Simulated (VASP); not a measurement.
Runs of VASP 6.6.1 on NbRu. It takes space group P4/mmm (No. 123, tetragonal). The conventional cell has a = 3.000 Å, b = 3.000 Å, c = 3.380 Å, α = 90.00°, β = 90.00°, γ = 90.00°. Ru (site symmetry 4/mmm) is surrounded by 8 Nb at 2.71 Å and 4 Ru at 3.00 Å. Nb (site symmetry 4/mmm) has 8 Ru at 2.71 Å and 4 Nb at 3.00 Å as nearest neighbours. 

| task | potentials or basis | cell | k mesh | cutoff (eV) | gap on the mesh (eV) | pressure (GPa) | relaxed volume (Å³/atom) |
| --- | --- | --- | --- | --- | --- | --- | --- |
| relaxation of cell and atoms | VASP PAW PBE potentials, release 64 (Ru_sv_GW, Nb_sv_GW) | relaxed | 9 × 9 × 8 | 600 | none | 0.0 | 15.92 |
| relaxation of cell and atoms | VASP PAW PBE potentials, release 64 (Ru_pv, Nb_pv) | relaxed | 9 × 9 × 8 | 600 | none | 0.0 | 16.12 |
| relaxation of cell and atoms | VASP PAW PBE potentials, release 64 (Ru, Nb_pv) | relaxed | 9 × 9 × 8 | 600 | none | 0.0 | (a) |
| single point | VASP PAW PBE potentials, release 64 (Ru, Nb_pv) | as given | 19 × 19 × 17 | 900 | none | 15.0 | - |

Alike in all rows: level PBE; no spin polarisation; smearing fermi-dirac 0.05 eV.

Estimate the missing entries.

(a) 16.09.

A k mesh can miss the band edges, and the runs leave out spin-orbit coupling on Nb, Ru.

A gap of «none» marks a metal or a gap under the smearing width.

The runs don't all hold the same shells in valence.

Wall times with 2 atoms in the input: PBE cell relaxation (3 runs), 1.8 to 2.9 min each on one MPI rank of AMD EPYC 9R45 (Zen 5); PBE single point, 8.3 min on one MPI rank of Intel Xeon Platinum 8488C (Sapphire Rapids). Launch command: `mpirun -np 1 vasp_std > vasp.out`. This isn't a like-for-like benchmark. The hosts were shared with other jobs.
